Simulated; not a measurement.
Cs₂InAgCl₆ (Fm-3m)

These are results of DFT PBEsol, scalar-relativistic, plane waves, PAW, not measurements.

Settings: cutoff 420 eV, Γ-centred mesh 6×6×6 on the computed 10-atom cell, Gaussian smearing of 0.02 eV; no spin polarisation.

The structure is relaxed at this level of theory with its symmetry kept.

```cif
data_structure
_symmetry_space_group_name_H-M 'Fm-3m'
_symmetry_Int_Tables_number 225
_cell_length_a 10.3833
_cell_length_b 10.3833
_cell_length_c 10.3833
_cell_angle_alpha 90.000
_cell_angle_beta 90.000
_cell_angle_gamma 90.000
_cell_volume 1119.46
loop_
_atom_site_label
_atom_site_type_symbol
_atom_site_symmetry_multiplicity
_atom_site_Wyckoff_symbol
_atom_site_fract_x
_atom_site_fract_y
_atom_site_fract_z
_atom_site_occupancy
Cs1 Cs 8 c 0.25000 0.75000 0.75000 1
In1 In 4 a 0.00000 0.00000 0.00000 1
Ag1 Ag 4 b 0.50000 0.00000 0.00000 1
Cl1 Cl 24 e 0.24386 0.00000 0.00000 1
```

* Space group: Fm-3m (No. 225)
* Volume per atom: 27.99 Å³
* Formation energy from the elements' standard states (uncorrected): -1.452 eV/atom
* Kohn–Sham band gap: 0.79 eV, direct at Γ
* Löwdin character of the top 1 eV of the valence band: Cl 3p 50 %, Ag 4d 44 %
* Löwdin character of the lowest 1 eV of the conduction band: In 5s 39 %, Ag 5s 25 %, Cl 3p 21 %, Cl 3s 9 %
* Electron masses at the edge by Cartesian direction of the standard setting (m_e; degenerate bands sorted by energy; no spin-orbit coupling): x: 0.26; y: 0.26; z: 0.26
* Hole masses at the edge by Cartesian direction of the standard setting (m_e; degenerate bands sorted by energy; no spin-orbit coupling): x: over 30, 0.31; y: over 30, 0.31; z: over 30, 0.31
* Bulk modulus: 32 GPa
* Its pressure derivative: 5.9
* Bader charges (e): Cs (2 in the cell) 0.86, In (1 in the cell) 1.55, Ag (1 in the cell) 0.61, Cl (6 in the cell) -0.65

Spin-orbit coupling is left out, which matters for the bands of heavy elements.

Cost: 8 runs of about 7 core-minutes in all, on Arm Neoverse V2 (shared hosts).